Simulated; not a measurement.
**TeRh: stress in a strained cell**

Aim: deform TeRh (equal xx and yy strain of -1 %) and compute stress, forces and field gradients with LAPW, PAW and all-electron datasets made for the crystal.

Method: DFT PBEsol, scalar-relativistic.

## Step 1: The starting structure

Symmetry: P6_3/mmc, No. 194, hexagonal system. Conventional cell: a = 3.990 Å, b = 3.990 Å, c = 5.660 Å, α = 90.00°, β = 90.00°, γ = 120.00°. Te (site symmetry -6m2) is surrounded by 6 Rh at 2.70 Å. Around Rh (site symmetry -3m) lie 6 Te at 2.70 Å and 2 Rh at 2.83 Å.

Coordinates:

```cif
data_structure
_symmetry_space_group_name_H-M 'P6_3/mmc'
_symmetry_Int_Tables_number 194
_cell_length_a 3.9900
_cell_length_b 3.9900
_cell_length_c 5.6600
_cell_angle_alpha 90.000
_cell_angle_beta 90.000
_cell_angle_gamma 120.000
_cell_volume 78.04
loop_
_atom_site_label
_atom_site_type_symbol
_atom_site_symmetry_multiplicity
_atom_site_Wyckoff_symbol
_atom_site_fract_x
_atom_site_fract_y
_atom_site_fract_z
_atom_site_occupancy
Te1 Te 2 c 0.33333 0.66667 0.25000 1
Rh1 Rh 2 a 0.00000 0.00000 0.00000 1
```

The file gives the conventional cell by its symmetry; the runs use the cell typed in the input.

Atoms are numbered in the order of the input: Te1, Te2, Rh3, Rh4.

## Step 2: After the deformation

Space group P6_3/mmc before, P6_3/mmc after.

## Step 3: LAPW, all electrons

File input.yaml:

```yaml
crystal:
  lattice:
    - [3.9500994165, 0.0, 0.0]
    - [-1.9750497082, 3.4208864422, 0.0]
    - [0.0, 0.0, 5.66]
  atoms:
    - { symbol: Te, position: [0.3333333333, 0.6666666667, 0.25] }
    - { symbol: Te, position: [0.6666666667, 0.3333333333, 0.75] }
    - { symbol: Rh, position: [0.0, 0.0, 0.0] }
    - { symbol: Rh, position: [0.0, 0.0, 0.5] }
kpoints:
  mp_grid: { grid: [10, 10, 6] }
  band_path:
    path:
      - [0.0, 0.0, 0.0]
      - [0.5, 0.0, 0.0]
      - [0.3333333333, 0.3333333333, 0.0]
      - [0.0, 0.0, 0.0]
      - [0.0, 0.0, 0.5]
      - [0.5, 0.0, 0.5]
      - [0.3333333333, 0.3333333333, 0.5]
      - [0.0, 0.0, 0.5]
      - [0.5, 0.0, 0.5]
    npoints: 5
scf:
  occupations: { method: fermi_dirac, width: 0.05 }
hamiltonian:
  xc: pbesol
  pseudopotentials: { kind: all_electron, lapw: { basis_error: 0.001 } }
output:
  forces: true
  stress: true
  eigenvalues: true
```

Run with:

```bash
$ dft run input.yaml --threads 1 --pin off --max-ram 4096MiB --backend cpu --events-out ev --progress --plain --runs-dir out
```

Standard output, cut to the lines that bear on the results:

```text
LAPW: plane waves up to 8.544 Å⁻¹, error target 1.0e-3 eV per atom; small_component_spin mean_spin; Rh in spheres of 1.341 Å, 27 of its electrons in bands, Dirac shells []; Te in spheres of 1.342 Å, 24 of its electrons in bands, Dirac shells []
[...]
Pseudopotentials: kind: all_electron
Pseudopotential: Te, LAPW, valence charge 24, Koelling and Harmon's equation, gaussian nucleus
Pseudopotential: Rh, LAPW, valence charge 27, Koelling and Harmon's equation, gaussian nucleus
Functional definition: PBEsol
[...]
Crystal: 4 atoms, lattice volume = 76.483 Å³
Basis set: ecut = 278.15348218424765 eV, 807 PW (Γ), exchange–correlation at level 2
Bands: 62, of which v1, the nominal top of the filled ones, is band 51 counted from 1 (50 counted from 0)
Symmetry: 24 space group operations
Space group: P63/mmc (ITA 194), of the structure as read, at distance tolerance 4.2e-5 Å
k-points: 56 of 600
[...]
SCF iter   1: F=—  HF=-629859.844779 eV  |F-HF|=—  |Δ(HF+E_count)|=         —  Δρ=2.19e-2  dr2=3.75e-1  ethr=3.67e-4  ⟨swp⟩=2.7  Hψ=22811  notcnv=0
[...]
the basis was enlarged: its passes take 758.8 KiB over the memory plan, 1 of 1 planned eigensolver slots
[...]
SCF iter   7: F=-629859.515339 eV  HF=-629859.515339 eV  |F-HF|=3.38e-9  |Δ(HF+E_count)|=   1.44e-7  Δρ=3.46e-6  dr2=7.06e-9  ethr=9.68e-11  ⟨swp⟩=2.3  Hψ=10119  notcnv=0
[...]
NSCF: frozen V_eff on 41 k-points
SCF converged after 7 iterations
Free energy (F): -629859.515339 eV
[...]
E sigma→0 (E₀):  -629859.505876 eV
Entropy (-TS):   -0.018926 eV (-4.732 meV/atom)
Fermi energy:    19.592772 eV
[...]
--- Forces (eV/Å), atoms counted from 1 ---
  atom   1  Te     0.00000000    -0.00000000     0.00000000
  atom   2  Te    -0.00000000     0.00000000     0.00000000
  atom   3  Rh    -0.00000000    -0.00000000     0.00000000
  atom   4  Rh     0.00000000     0.00000000     0.00000000
[...]
--- Stress (GPa, compression-positive) ---
        3.960416       0.000000       0.000000
        0.000000       3.960416       0.000000
        0.000000       0.000000       0.531577
  P = ⅓ Tr σ = 2.8175 GPa (28.175 kbar)
--- Band table (eV; the first three rows and the last of 56) ---
[...]
```

It took 93 s on 1 thread of Arm Neoverse V1, shared host; peak memory 0.75 GiB.

Result: pressure 2.82 GPa; no gap.

## Step 4: Frozen-core PAW

File input.yaml:

```yaml
crystal:
  lattice:
    - [3.9500994165, 0.0, 0.0]
    - [-1.9750497082, 3.4208864422, 0.0]
    - [0.0, 0.0, 5.66]
  atoms:
    - { symbol: Te, position: [0.3333333333, 0.6666666667, 0.25] }
    - { symbol: Te, position: [0.6666666667, 0.3333333333, 0.75] }
    - { symbol: Rh, position: [0.0, 0.0, 0.0] }
    - { symbol: Rh, position: [0.0, 0.0, 0.5] }
kpoints:
  mp_grid: { grid: [10, 10, 6] }
scf:
  occupations: { method: fermi_dirac, width: 0.05 }
hamiltonian:
  xc: pbesol
  pseudopotentials: { kind: paw }
output:
  forces: true
  stress: true
  eigenvalues: true
  efg: { contact_densities: true }
```

Run with:

```bash
$ dft run input.yaml --threads 1 --pin off --max-ram 4096MiB --backend cpu --events-out ev --progress --plain --runs-dir out
```

Standard output, cut to the lines that bear on the results:

```text
Rh, Te: output.efg is read without spin–orbit coupling, which moves field gradients at and beside such atoms by some per cent and up to a factor of two; PAW files take it under magnetization.noncollinear and magnetization.spin_orbit
[...]
Pseudopotentials: kind: paw
Pseudopotential: Te, paw, valence charge 16, recommended cutoff 420 eV (normal)
Pseudopotential: Rh, paw, valence charge 17, recommended cutoff 420 eV (normal)
[... 1 set-up line as earlier in the session ...]
[...]
Crystal: 4 atoms, lattice volume = 76.483 Å³
Basis set: ecut = 420 eV, 1531 PW (Γ), exchange–correlation on 54×54×80 points (8 copies of the dense FFT grid, shifted against one another)
Bands: 40, of which v1, the nominal top of the filled ones, is band 33 counted from 1 (32 counted from 0)
[... 2 set-up lines as earlier in the session ...]
k-points: 56 of 600
[...]
--- Stress (GPa, compression-positive) ---
        3.942804       0.000000       0.000000
        0.000000       3.942804       0.000000
        0.000000       0.000000       0.526910
  P = ⅓ Tr σ = 2.8042 GPa (28.042 kbar)
--- PAW observables at the nuclei: V_zz in 10²¹ V/m², potentials from the cell's mean, atoms counted from 1 ---
  atom   1  Te V_zz =    +4.128725   η = 0.0000   by run symmetry: allowed
            electrostatic potential = -8655.283202 V   contact ρ = 1466643.643052 e/Å³
  atom   2  Te V_zz =    +4.128725   η = 0.0000   by run symmetry: allowed
            electrostatic potential = -8655.283202 V   contact ρ = 1466643.643052 e/Å³
  atom   3  Rh V_zz =    +1.596527   η = 0.0000   by run symmetry: allowed
            electrostatic potential = -7025.136731 V   contact ρ = 788651.165360 e/Å³
  atom   4  Rh V_zz =    +1.596527   η = 0.0000   by run symmetry: allowed
            electrostatic potential = -7025.136731 V   contact ρ = 788651.165360 e/Å³
--- Band table (eV; the first three rows and the last of 56) ---
[...]
```

Run time: 11 s. Hardware: 1 thread of Arm Neoverse V1, shared host; peak memory 0.47 GiB.

This run gives: pressure 2.80 GPa; no gap; Vzz Te1 4.13 (η = 0.00), Rh3 1.60 (η = 0.00) (10²¹ V/m²).

## Step 5: Datasets made for this crystal

Changes to input.yaml since step 4:

```diff
@@ -16,3 +16,3 @@
   xc: pbesol
-  pseudopotentials: { kind: paw }
+  pseudopotentials: { kind: all_electron, datasets: crystal }
 output:
```

Run with:

```bash
$ dft run input.yaml --threads 1 --pin off --max-ram 4096MiB --backend cpu --events-out ev --progress --plain --runs-dir out
```

Standard output:

```text
hamiltonian.pseudopotentials.datasets: crystal makes datasets for this crystal and solves the spheres of its atoms anew in each pass: cutoff 280.0 eV, the density's 1120.0 eV; for an error of 0.50 meV an atom under PBE, 2.0 meV for the cell; an energy difference from a run of another recipe may be off by several times the error for the cell, under r2SCAN by more, where some 0.1 meV an atom stays at smaller errors; Rh in spheres of 1.376 Å, 9 of its electrons in bands, 8 on its site; Te in spheres of 1.307 Å, 6 of its electrons in bands, 10 on its site; only band paths and densities of states list, in semicore columns, the levels of the semicore shells that are solved separately: 4s of Rh, 4p of Rh, 4d of Te
band count auto-derived: 21 (N_el = 30.0; filled up to band 15; 19 by the electrons, moments and atoms)
Rh, Te: output.efg is read without spin–orbit coupling, which moves field gradients at and beside such atoms by some per cent and up to a factor of two; PAW files take it under magnetization.noncollinear and magnetization.spin_orbit
Engine: dft
[... 1 set-up line as earlier in the session ...]
Pseudopotential: Te, paw, valence charge 16, recommended cutoff 280 eV (normal), Koelling and Harmon's equation, gaussian nucleus
Pseudopotential: Rh, paw, valence charge 17, recommended cutoff 280 eV (normal), Koelling and Harmon's equation, gaussian nucleus
[... 1 set-up line as earlier in the session ...]
  exchange = pbesol_x
  correlation = pbesol_c
Crystal: 4 atoms, lattice volume = 76.483 Å³
Basis set: ecut = 280 eV, 807 PW (Γ), exchange–correlation on 48×48×64 points (8 copies of the dense FFT grid, shifted against one another)
Bands: 21, of which v1, the nominal top of the filled ones, is band 15 counted from 1 (14 counted from 0)
[... 2 set-up lines as earlier in the session ...]
k-points: 56 of 600
Non-local potential: Te, projectors of the file, l = 0: 1, l = 1: 1
Non-local potential: Rh, projectors of the file, l = 0: 1, l = 1: 1, l = 2: 2
PAW form: soft (Blöchl's): semilocal exchange-correlation on the pseudo side does not see the compensation charge
PAW one-centre angular grid: Te, 110 points (default); XC on its mesh's 1839 points in the sphere
PAW one-centre angular grid: Rh, 590 points (default); XC on its mesh's 1879 points in the sphere
Initial density: superposition of atomic densities (neutral atoms: chi_scale 0, normalization atom)
Initial wavefunctions: pseudopotential atomic-orbital guess
Functional: x = pbesol(κ = 0.804, μ = 0.12345679012345678), c = pbesol(β = 0.046)
iter 1 solved again at ethr=6.87e-3 eV; its pass at ethr=1.00e-1 eV (dr2=2.06e0 eV) is discarded
SCF iter   1: F=—  HF=-629859.824461 eV  |F-HF|=—  |Δ(HF+E_count)|=         —  Δρ=4.57e-2  dr2=1.20e0  ethr=6.87e-3  ⟨swp⟩=4.0  Hψ=7653  notcnv=1
preconditioner: auto → Kerker (q_TF=auto, 2.334 Å⁻¹)  [metal: Δε(μ)=0.029 eV  Ē_g=7.948 eV  σ=0.050 eV  W_gap=0.14  n_scr=22 (ndim 8)  ℏωp=23.3 eV  f_vac=0.000  D(μ)=2.10/eV (n_scr^D=22)]
SCF iter   2: F=—  HF=-629859.650765 eV  |F-HF|=—  |Δ(HF+E_count)|=   1.74e-1  Δρ=2.24e-2  dr2=3.37e-1  ethr=4.01e-3  ⟨swp⟩=3.0  Hψ=2462  notcnv=0
SCF iter   3: F=—  HF=-629859.530115 eV  |F-HF|=—  |Δ(HF+E_count)|=   1.21e-1  Δρ=7.12e-3  dr2=3.44e-2  ethr=1.12e-3  ⟨swp⟩=3.0  Hψ=2460  notcnv=0  defer=7
SCF iter   4: F=—  HF=-629859.518304 eV  |F-HF|=—  |Δ(HF+E_count)|=   1.18e-2  Δρ=2.98e-3  dr2=1.42e-2  ethr=1.15e-4  ⟨swp⟩=3.2  Hψ=3250  notcnv=0  defer=3
SCF iter   5: F=—  HF=-629859.516480 eV  |F-HF|=—  |Δ(HF+E_count)|=   1.82e-3  Δρ=1.17e-3  dr2=1.74e-3  ethr=4.75e-5  ⟨swp⟩=2.1  Hψ=2086  notcnv=0  defer=3
SCF iter   6: F=—  HF=-629859.516209 eV  |F-HF|=—  |Δ(HF+E_count)|=   2.70e-4  Δρ=9.98e-4  dr2=7.23e-4  ethr=5.81e-6  ⟨swp⟩=3.1  Hψ=2847  notcnv=0
SCF iter   7: F=—  HF=-629859.516121 eV  |F-HF|=—  |Δ(HF+E_count)|=   8.84e-5  Δρ=4.00e-4  dr2=1.23e-4  ethr=2.41e-6  ⟨swp⟩=2.0  Hψ=2062  notcnv=0
iter 8 solved again at ethr=3.09e-8 eV; its pass at ethr=4.09e-7 eV (dr2=9.27e-6 eV) is discarded
SCF iter   8: F=—  HF=-629859.516096 eV  |F-HF|=—  |Δ(HF+E_count)|=   2.54e-5  Δρ=8.99e-5  dr2=9.37e-6  ethr=3.09e-8  ⟨swp⟩=2.0  Hψ=4559  notcnv=0
SCF iter   9: F=—  HF=-629859.516094 eV  |F-HF|=—  |Δ(HF+E_count)|=   1.68e-6  Δρ=2.46e-5  dr2=7.88e-7  ethr=3.09e-8  ⟨swp⟩=2.0  Hψ=2044  notcnv=0
SCF iter  10: F=-629859.516094 eV  HF=-629859.516094 eV  |F-HF|=1.16e-9  |Δ(HF+E_count)|=   7.54e-8  Δρ=2.99e-6  dr2=1.03e-8  ethr=2.63e-9  ⟨swp⟩=3.0  Hψ=2345  notcnv=0
SCF 1 converged in 10 iterations: F = -629859.516092 eV  dr2 = 1.03e-8
  Residual-converged pass: ⟨swp⟩=4.0  Hψ=3123  notcnv=0  max |occ|·‖R‖ = 6.7e-6 eV (tolerance 6.7e-6 eV)  dr2=1.16e-8  dr2_onsite=3.15e-9  max |Δocc| = 2.3e-9
SCF converged after 10 iterations
Free energy (F): -629859.516092 eV
Harris-Foulkes:  -629859.516092 eV  (|F-HF|=1.16e-9)
Internal energy: -629859.497166 eV  (E = F + TS)
E sigma→0 (E₀):  -629859.506629 eV
Entropy (-TS):   -0.018927 eV (-4.732 meV/atom)
Past the cutoff: the bands carry plane waves up to 1.75 times it, of which those up to 1.5 times it add -0.000149 eV an atom, each by itself; the spheres take 0.000136 eV an atom off the energy for waves past 1.75 times it
By the cutoff:   a pressure is off by up to 0.006 GPa (1.2 times the spheres' own share and the shells' term, over an atom's volume, and 0.004 GPa: a bound that held against runs at twice the plane waves)
Past the cutoffs: a stress includes 0.0014 GPa for waves and charges beyond them, in addition to the slope of what the spheres take
In the spheres:  the bands' charges fall short by 2.9e-7 e at most (sound up to 1e-3), those of shells solved beside the bands by 4.8e-7 e (sound up to 5e-4)
Fermi energy:    19.592791 eV
--- Per-component energies (eV) ---
  The terms above E_closure are by the made datasets' own strengths, without shells solved beside the bands.
--- Forces (eV/Å), atoms counted from 1 ---
  atom   1  Te    -0.00000000    -0.00000000     0.00000000
  atom   2  Te     0.00000000     0.00000000     0.00000000
  atom   3  Rh     0.00000000     0.00000000     0.00000000
  atom   4  Rh     0.00000000     0.00000000     0.00000000
  max |Σ_I F_I| component: 1.85e-17 eV/Å
--- Stress (GPa, compression-positive) ---
        3.961360       0.000000       0.000000
        0.000000       3.961360       0.000000
        0.000000       0.000000       0.532969
  P = ⅓ Tr σ = 2.8186 GPa (28.186 kbar)
  It holds what live shells' own plane waves past their cutoff add
--- PAW observables at the nuclei: V_zz in 10²¹ V/m², potentials from the cell's mean, atoms counted from 1 ---
  atom   1  Te V_zz =    +4.273123   η = 0.0000   by run symmetry: allowed
            electrostatic potential = -8653.296466 V   contact ρ = 1466469.366615 e/Å³
  atom   2  Te V_zz =    +4.273123   η = 0.0000   by run symmetry: allowed
            electrostatic potential = -8653.296466 V   contact ρ = 1466469.366615 e/Å³
  atom   3  Rh V_zz =    +1.594441   η = 0.0000   by run symmetry: allowed
            electrostatic potential = -7023.230105 V   contact ρ = 788673.173218 e/Å³
  atom   4  Rh V_zz =    +1.594441   η = 0.0000   by run symmetry: allowed
            electrostatic potential = -7023.230105 V   contact ρ = 788673.173218 e/Å³
--- Band table (eV; the first three rows and the last of 56) ---
  k-point 0: bands = ["5.3093", "7.9793", "12.2970", "13.9539", "13.9539", "15.2408", "16.2685", "16.2685", "16.8129", "16.8129", "18.1614", "18.1614", "18.6229", "18.6229", "19.9936", "20.4384", "22.0940", "22.7915", "22.7915"]
  k-point 1: bands = ["5.4260", "7.6602", "12.7641", "14.0673", "14.0673", "15.3462", "16.3554", "16.3554", "16.3972", "16.3972", "17.8234", "17.8234", "19.3198", "19.3198", "19.4010", "19.8762", "22.5699", "22.6323", "22.6323"]
  k-point 2: bands = ["5.7684", "6.9899", "13.8374", "14.4019", "14.4019", "15.4776", "15.6411", "15.6411", "16.6045", "16.6045", "17.4103", "17.4103", "18.4044", "18.9098", "20.3602", "20.3602", "22.1478", "22.1478", "23.4535"]
  k-point 55: bands = ["7.3834", "7.3834", "13.1978", "13.1978", "14.1802", "14.1802", "15.1164", "15.1164", "17.0234", "17.0234", "17.2907", "17.2907", "18.0558", "18.0558", "18.6166", "18.6166", "22.4909", "22.4909", "25.0158"]
```

Wall time 20 s (1 thread of Arm Neoverse V1, shared host); peak memory 0.69 GiB.

This run gives: pressure 2.82 GPa; no gap; Vzz Te1 4.27 (η = 0.00), Rh3 1.59 (η = 0.00) (10²¹ V/m²).

## Step 6: Stress and forces compared

Stress (GPa, compression positive):

```
          method    xx    yy    zz    yz    xz    xy
            LAPW  3.96  3.96  0.53  0.00  0.00  0.00
             PAW  3.94  3.94  0.53  0.00  0.00  0.00
crystal datasets  3.96  3.96  0.53  0.00  0.00  0.00
```

```
          method  pressure (GPa)  Vzz Te1 (10²¹ V/m²)  Vzz Rh3 (10²¹ V/m²)  SCF cycles, by the record's count
            LAPW            2.82                    –                    –                                  7
             PAW            2.80                 4.13                 1.60                                  7
crystal datasets            2.82                 4.27                 1.59                                 10
```

## Step 7: Outcome

| quantity | value |
| --- | --- |
| pressure | LAPW 2.82, PAW 2.80, crystal datasets 2.82 GPa |
| largest shear or deviatoric stress (LAPW) | 2.29 GPa |

The largest part of the stress beyond the pressure is 2.29 GPa in size, in the zz component; the atoms are carried along and not relaxed. No run of the undeformed cell stands beside it, so pressure and stress hold what the given cell had before the change, as far as its symmetry allows. PAW: stress within 0.02 GPa of LAPW. Crystal datasets: stress within 0.01 GPa of LAPW. Spin-orbit coupling is left out, though the cell holds Te; in elements this heavy it can shift bands and gaps by tenths of an eV.
